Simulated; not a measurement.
(100) slab cut from the bulk of Fe₃Co, P4/mmm (No. 123); the slab's formula is Fe7Co3:

```yaml
crystal:
  lattice:
    - [2.83580, 0.00000, 0.00000]
    - [0.00000, 4.03373, 0.00000]
    - [0.00000, 0.00000, 23.06745]
  atoms:
    - { symbol: Fe, position: [0.50000, 0.50000, 0.32513] }
    - { symbol: Co, position: [0.00000, 0.00000, 0.32513] }
    - { symbol: Fe, position: [0.00000, 0.50000, 0.41257] }
    - { symbol: Fe, position: [0.50000, 0.00000, 0.41257] }
    - { symbol: Fe, position: [0.50000, 0.50000, 0.50000] }
    - { symbol: Co, position: [0.00000, 0.00000, 0.50000] }
    - { symbol: Fe, position: [0.00000, 0.50000, 0.58743] }
    - { symbol: Fe, position: [0.50000, 0.00000, 0.58743] }
    - { symbol: Fe, position: [0.50000, 0.50000, 0.67487] }
    - { symbol: Co, position: [0.00000, 0.00000, 0.67487] }
```

These are results of an electronic-structure code, DFT PBE, scalar-relativistic, plane waves, PAW, not measurements. Plane waves to 420 eV, a k mesh through Γ of 12×9×1 on the computed 10-atom cell and Gaussian smearing (0.10 eV); collinear spin from starting moments 2.9 2 2.63 2.9 2.9 2 2.63 2.9 2.9 2 μB. A dipole correction removes the field between periodic images along c.

Q: What forces act on the atoms?

A:
```json
{"atom": "Fe1", "Fx (eV/Å)": "0.000", "Fy (eV/Å)": "0.000", "Fz (eV/Å)": "-0.035"}
{"atom": "Co2", "Fx (eV/Å)": "0.000", "Fy (eV/Å)": "0.000", "Fz (eV/Å)": "0.540"}
{"atom": "Fe3", "Fx (eV/Å)": "0.000", "Fy (eV/Å)": "0.000", "Fz (eV/Å)": "-0.156"}
{"atom": "Fe4", "Fx (eV/Å)": "0.000", "Fy (eV/Å)": "0.000", "Fz (eV/Å)": "-0.416"}
{"atom": "Fe5", "Fx (eV/Å)": "0.000", "Fy (eV/Å)": "0.000", "Fz (eV/Å)": "0.000"}
{"atom": "Co6", "Fx (eV/Å)": "0.000", "Fy (eV/Å)": "0.000", "Fz (eV/Å)": "0.000"}
{"atom": "Fe7", "Fx (eV/Å)": "0.000", "Fy (eV/Å)": "0.000", "Fz (eV/Å)": "0.156"}
{"atom": "Fe8", "Fx (eV/Å)": "0.000", "Fy (eV/Å)": "0.000", "Fz (eV/Å)": "0.416"}
{"atom": "Fe9", "Fx (eV/Å)": "0.000", "Fy (eV/Å)": "0.000", "Fz (eV/Å)": "0.035"}
{"atom": "Co10", "Fx (eV/Å)": "0.000", "Fy (eV/Å)": "0.000", "Fz (eV/Å)": "-0.540"}
```

Only parallel moments were tried here.

Cost: 1 run of about 18 core-minutes, on AMD EPYC (Zen 3) (shared hosts).